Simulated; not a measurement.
## RbCl: convergence with xc grid

Input of the first run (xc grid 1); the others differ in this setting and in those tied to it:

input.yaml

```yaml
crystal:
  lattice:
    - [3.93597051, 0.0, 0.0]
    - [0.0, 3.93597051, 0.0]
    - [0.0, 0.0, 3.93597051]
  atoms:
    - { symbol: Rb, position: [0.006914, 0.010037, -0.005913] }
    - { symbol: Cl, position: [0.507681, 0.514694, 0.511247] }
hamiltonian:
  xc: r2scan
  pseudopotentials: { kind: paw, source: jth }
kpoints:
  mp_grid: { grid: [5, 5, 5] }
scf:
  occupations: { method: gaussian, width: 0.1 }
output:
  forces: true
  stress: true
  eigenvalues: true
basis:
  xc_grid: 1
```

Potentials or basis: JTH PAW.

Launch:

```console
$ dft run input.yaml --threads 2 --pin off --max-ram 5632MiB --backend cpu --events-out ev --progress --plain --runs-dir out
```

The cell isn't the ideal one: atoms moved at random, drawn with an rms of 0.05 Å.

The cell comes from a database or a generator and needn't be the stable form of this composition.

Hardware: 2 threads of Intel(R) Xeon(R) Processor @ 2.50GHz (Skylake/Cascade Lake), on a shared host.

```
xc grid  energy less the tightest run, at zero smearing (meV/atom)  SCF cycles  CPU time (s)  peak memory (GiB)
      1                                                      -1.41           7            35               0.53
      2                                                       0.05           7            41               0.54
      3                                                       0.01           7            38               0.59
      4                                                       0.00           7            45                0.7
      5                                                       0.00           7            56               0.93
```

Against the tightest run, the energy stays within 1 meV/atom from 2 on. The tightest run that finished is the yardstick and may itself not be fully converged.

Caveat, for the tightest run too: odd divisions of the mesh miss points on the zone boundary, where band edges often lie, so the gap on the mesh can be too wide.
